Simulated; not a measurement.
Runs of the program on CaGe2Pd2. It takes space group I4/mmm (No. 139, tetragonal). The conventional cell has a = 4.309 Å, b = 4.309 Å, c = 10.112 Å, α = 90.00°, β = 90.00°, γ = 90.00°. Pd (site symmetry -4m2) has 4 Ge at 2.50 Å as nearest neighbours. Ge (site symmetry 4mm) is surrounded by 1 Ge at 2.50 Å and 4 Pd at 2.50 Å. Around Ca (site symmetry 4/mmm) lie 8 Ge at 3.29 Å and 8 Pd at 3.32 Å. The cell is a database's computed one.

| level | cutoff (eV) | gap on the mesh (eV) | pressure (GPa) | relaxed volume (Å³/atom) |
| --- | --- | --- | --- | --- |
| r2SCAN | 500 | none | 0.0 | 18.73 |
| PBEsol | 420 | none | 0.0 | 18.38 |
| BLYP | 420 | none | 0.0 | 20.53 |
| LDA | 420 | none | 0.0 | (b) |
| RPBE | 420 | none | 0.0 | (a) |
| revPBE | 420 | none | 0.0 | 19.73 |

Alike in all rows: task relaxation of cell and atoms; potentials or basis built-in PAW; no spin polarisation; cell relaxed; k mesh 9 × 9 × 9; smearing fermi-dirac 0.05 eV.

Q: Fill in the values left out.

A: (a) 19.89; (b) 17.79.

Caveats: the plane-wave basis is chosen anew once the cell has moved, so the energies of steps on either side of that aren't comparable; the PAW data sets come from PBE, with cores solved anew for the run's functional, which leaves a small shift of forces and pressure.

A k mesh can miss the band edges, and the runs leave out spin-orbit coupling on Ge, Pd.

A gap of «none» marks a metal or a gap under the smearing width.

Runs at the PBE level aren't shown here.

Wall-clock times with 5 atoms in the input: revPBE cell relaxation, 51 s; PBEsol cell relaxation, 53 s; RPBE cell relaxation, 55 s; LDA cell relaxation, 62 s; BLYP cell relaxation, 67 s; r2SCAN cell relaxation, 82 s. They ran on 2 threads of Arm Neoverse V1. Each time covers all that its run computed. The hosts were shared with other jobs. The program was a development build.
